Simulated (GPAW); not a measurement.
Crystal: Fe.

```xyz
1
Lattice="0.0000 1.9417 1.9651 1.4984 0.0000 1.9651 1.4984 1.9417 0.0000" Properties=species:S:1:pos:R:3 pbc="T T T"
Fe    0.0000    0.0000    0.0000
```

| Property | Result |
| --- | --- |
| Program | GPAW 26.7.0 |
| Task | relaxation of cell and atoms |
| Functional | PBEsol |
| Potentials or basis | PAW data sets generated in the run's folder for this functional |
| Cutoff | 600 eV |
| Basis | pw |
| k mesh | 9 × 9 × 9 |
| Occupations | fermi-dirac, width 0.05 eV |
| Spin | collinear spin, ferromagnetic start |
| Starting moments | [3.0] μB |

At the start: pressure -8.4 GPa; volume 11.44 Å³/atom.

Task: Where does the relaxation end?

Result: Over 7 steps the energy falls by 36.3 meV/atom and the volume is 10.93 Å³/atom (-4.4 %); space group Im-3m (No. 229, to 0.05 Å); moment 2.09 μB per cell.

The path:
```tsv
step	energy change (eV)	largest force (eV/Å)	pressure (GPa)	volume (Å³)
1	0.0000	0.0000	-8.43	11.44
2	-0.0152	0.0000	-3.86	11.14
3	-0.0249	0.0000	3.63	10.79
4	-0.0290	0.0000	3.05	10.81
5	-0.0359	0.0000	-0.12	10.93
6	-0.0362	0.0000	-0.15	10.94
7	-0.0363	0.0000	0.01	10.93
```

Final structure:
```
Fe
1.0
     0.00000    1.97828    1.97504
     1.39852    0.00000    1.97504
     1.39852    1.97828    0.00000
Fe
1
Direct
  0.00000 0.00000 0.00000
```

Caveat: each step starts from the last one's moments, so a moment once lost doesn't come back; the real-space grid changes only in steps as the cell moves.

Timing: the PBEsol cell relaxation behind this took 2.2 min of wall time on one thread of Arm Neoverse V2. The host was shared, so the time is rough.
